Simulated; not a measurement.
Method: DFT PBE, scalar-relativistic, plane waves, PAW.

Levels along Γ–M–K–Γ–A–L–H–A | L–M | H–K, in eV from the Fermi level, sorted by energy at each point. Points in fractions of the primitive reciprocal vectors: Γ (0.000 0.000 0.000), M (0.500 0.000 0.000), K (0.333 0.333 0.000), A (0.000 0.000 0.500), L (0.500 0.000 0.500), H (0.333 0.333 0.500).
| point | k (1/Å, with 2π) | band 20 | band 21 | band 22 | band 23 | band 24 | band 25 | band 26 |
| --- | --- | --- | --- | --- | --- | --- | --- | --- |
| Γ | 0.000 | -3.53 | -3.50 | -0.16 | -0.16 | 1.34 | 1.34 | 2.35 |
| - | 0.125 | -3.50 | -3.49 | -0.78 | -0.47 | 1.18 | 1.72 | 2.79 |
| - | 0.250 | -3.46 | -3.40 | -1.82 | -1.04 | 0.81 | 2.48 | 3.29 |
| - | 0.375 | -3.45 | -3.27 | -2.71 | -1.61 | 0.48 | 2.22 | 2.73 |
| - | 0.500 | -3.64 | -3.10 | -3.09 | -2.12 | 0.20 | 1.22 | 1.79 |
| - | 0.625 | -3.90 | -3.06 | -2.87 | -2.54 | -0.10 | 0.42 | 1.04 |
| - | 0.751 | -3.94 | -2.95 | -2.84 | -2.63 | -0.52 | -0.01 | 0.57 |
| M | 0.876 | -3.92 | -2.95 | -2.89 | -2.51 | -0.75 | -0.15 | 0.43 |
| - | 0.948 | -3.93 | -3.12 | -2.85 | -2.43 | -0.74 | -0.08 | 0.54 |
| - | 1.020 | -3.98 | -3.45 | -2.77 | -2.33 | -0.72 | 0.02 | 0.92 |
| - | 1.092 | -4.04 | -3.76 | -2.64 | -2.24 | -0.68 | 0.10 | 1.50 |
| - | 1.165 | -4.10 | -3.99 | -2.48 | -2.17 | -0.62 | 0.17 | 1.15 |
| - | 1.237 | -4.14 | -4.14 | -2.32 | -2.11 | -0.57 | 0.23 | 0.71 |
| - | 1.309 | -4.18 | -4.17 | -2.17 | -2.07 | -0.54 | 0.27 | 0.40 |
| K | 1.381 | -4.19 | -4.18 | -2.08 | -2.08 | -0.54 | 0.29 | 0.29 |
| - | 1.526 | -4.14 | -4.07 | -2.27 | -2.24 | -0.34 | 0.42 | 0.52 |
| - | 1.670 | -4.00 | -3.78 | -2.63 | -2.58 | 0.24 | 0.86 | 1.06 |
| - | 1.815 | -3.72 | -3.36 | -2.92 | -2.81 | 1.03 | 1.56 | 1.77 |
| - | 1.959 | -3.42 | -3.26 | -2.82 | -2.40 | 1.78 | 1.82 | 2.42 |
| - | 2.103 | -3.44 | -3.38 | -1.99 | -1.53 | 1.46 | 1.85 | 3.21 |
| - | 2.248 | -3.49 | -3.48 | -0.89 | -0.62 | 1.30 | 1.62 | 2.99 |
| Γ | 2.392 | -3.53 | -3.50 | -0.16 | -0.16 | 1.34 | 1.34 | 2.35 |
| - | 2.481 | -3.84 | -3.01 | -0.12 | -0.12 | 1.35 | 1.35 | 2.36 |
| - | 2.571 | -3.96 | -2.35 | -0.03 | -0.03 | 1.40 | 1.40 | 2.38 |
| - | 2.659 | -3.96 | -1.55 | 0.13 | 0.13 | 1.48 | 1.48 | 2.41 |
| - | 2.748 | -3.97 | -0.67 | 0.35 | 0.35 | 1.56 | 1.56 | 2.45 |
| - | 2.838 | -3.98 | 0.26 | 0.62 | 0.62 | 1.62 | 1.62 | 2.49 |
| - | 2.927 | -3.99 | 0.93 | 0.93 | 1.19 | 1.55 | 1.55 | 2.42 |
| A | 3.016 | -4.00 | 1.17 | 1.17 | 1.37 | 1.37 | 1.81 | 2.36 |
| - | 3.141 | -4.00 | 0.39 | 0.69 | 0.74 | 1.25 | 1.86 | 2.26 |
| - | 3.266 | -4.01 | -0.79 | -0.40 | 0.11 | 0.90 | 1.60 | 1.88 |
| - | 3.391 | -4.03 | -1.90 | -1.44 | -0.47 | 0.54 | 1.32 | 1.50 |
| - | 3.516 | -4.04 | -2.82 | -2.32 | -0.96 | 0.24 | 1.09 | 1.20 |
| - | 3.641 | -4.03 | -3.47 | -2.95 | -1.35 | 0.02 | 0.91 | 1.01 |
| - | 3.766 | -4.03 | -3.84 | -3.29 | -1.59 | -0.11 | 0.79 | 0.91 |
| L | 3.891 | -4.02 | -3.96 | -3.39 | -1.68 | -0.15 | 0.75 | 0.88 |
| - | 3.964 | -4.01 | -3.95 | -3.39 | -1.84 | -0.48 | 1.10 | 1.13 |
| - | 4.036 | -3.98 | -3.93 | -3.40 | -2.23 | -1.00 | 1.64 | 1.79 |
| - | 4.108 | -3.96 | -3.90 | -3.42 | -2.66 | -1.48 | 2.33 | 2.51 |
| - | 4.180 | -3.94 | -3.86 | -3.45 | -3.05 | -1.87 | 3.10 | 3.23 |
| - | 4.253 | -3.94 | -3.81 | -3.52 | -3.36 | -2.14 | 3.88 | 3.90 |
| - | 4.325 | -3.96 | -3.75 | -3.59 | -3.58 | -2.29 | 4.42 | 4.59 |
| H | 4.397 | -3.99 | -3.71 | -3.66 | -3.66 | -2.33 | 4.63 | 5.04 |
| - | 4.541 | -4.04 | -3.67 | -3.47 | -3.46 | -2.20 | 4.14 | 4.60 |
| - | 4.686 | -4.11 | -3.46 | -3.14 | -2.97 | -1.84 | 3.57 | 3.96 |
| - | 4.830 | -4.13 | -2.90 | -2.60 | -2.28 | -1.28 | 3.09 | 3.36 |
| - | 4.975 | -4.07 | -1.99 | -1.80 | -1.41 | -0.54 | 2.69 | 2.92 |
| - | 5.119 | -4.03 | -0.87 | -0.78 | -0.39 | 0.31 | 2.40 | 2.48 |
| - | 5.264 | -4.00 | 0.34 | 0.36 | 0.72 | 1.05 | 2.08 | 2.35 |
| A | 5.408 | -4.00 | 1.17 | 1.17 | 1.37 | 1.37 | 1.81 | 2.36 |
| L | 5.408 | -4.02 | -3.96 | -3.39 | -1.68 | -0.15 | 0.75 | 0.88 |
| - | 5.497 | -4.02 | -3.95 | -3.37 | -1.78 | -0.01 | 0.58 | 1.07 |
| - | 5.586 | -4.01 | -3.93 | -3.29 | -2.02 | 0.35 | 0.39 | 1.29 |
| - | 5.675 | -4.00 | -3.88 | -3.16 | -2.29 | 0.22 | 0.83 | 1.29 |
| - | 5.764 | -3.98 | -3.75 | -2.96 | -2.54 | 0.07 | 0.83 | 1.38 |
| - | 5.853 | -3.95 | -3.49 | -2.76 | -2.73 | -0.16 | 0.26 | 0.99 |
| - | 5.942 | -3.93 | -3.12 | -2.90 | -2.54 | -0.56 | -0.03 | 0.57 |
| M | 6.031 | -3.92 | -2.95 | -2.89 | -2.51 | -0.75 | -0.15 | 0.43 |
| H | 6.031 | -3.99 | -3.71 | -3.66 | -3.66 | -2.33 | 4.63 | 5.04 |
| - | 6.120 | -4.00 | -3.73 | -3.62 | -3.62 | -2.27 | 4.44 | 4.63 |
| - | 6.209 | -4.02 | -3.79 | -3.51 | -3.51 | -2.10 | 3.76 | 3.76 |
| - | 6.298 | -4.06 | -3.88 | -3.31 | -3.31 | -1.83 | 2.83 | 2.83 |
| - | 6.388 | -4.10 | -3.98 | -3.01 | -3.01 | -1.49 | 1.94 | 1.94 |
| - | 6.477 | -4.13 | -4.08 | -2.63 | -2.63 | -1.10 | 1.15 | 1.15 |
| - | 6.566 | -4.17 | -4.17 | -2.26 | -2.26 | -0.72 | 0.54 | 0.54 |
| K | 6.655 | -4.19 | -4.18 | -2.08 | -2.08 | -0.54 | 0.29 | 0.29 |

The cell has space group P-3m1, 5 atoms and 47 electrons in the valence of the PAW potentials, and holds 2 elements, among them Al; it is relaxed at this level.

Cutoff 420 eV, k mesh 12×12×8. No spin polarisation.

Which material gives these bands?

Al3Cu2, conventional cell a = 4.143 Å, b = 4.143 Å, c = 5.040 Å, α = 90.00°, β = 90.00°, γ = 120.00°. Other compounds weren't ruled out.

It was relaxed from a Materials Project cell.

Wall times with 5 atoms in the input, where recorded: PBE cell relaxation, 58 s; PBE single point, 91 s. They ran on one thread of Intel Xeon Platinum 8488C (Sapphire Rapids). Launch command: `dft run input.yaml --threads 1 --pin off --max-ram 2560MiB --backend cpu --events-out ev --progress --plain --runs-dir out`. The times give a sense of scale, and aren't a controlled comparison. The hosts were shared with other jobs. The program was a development build.
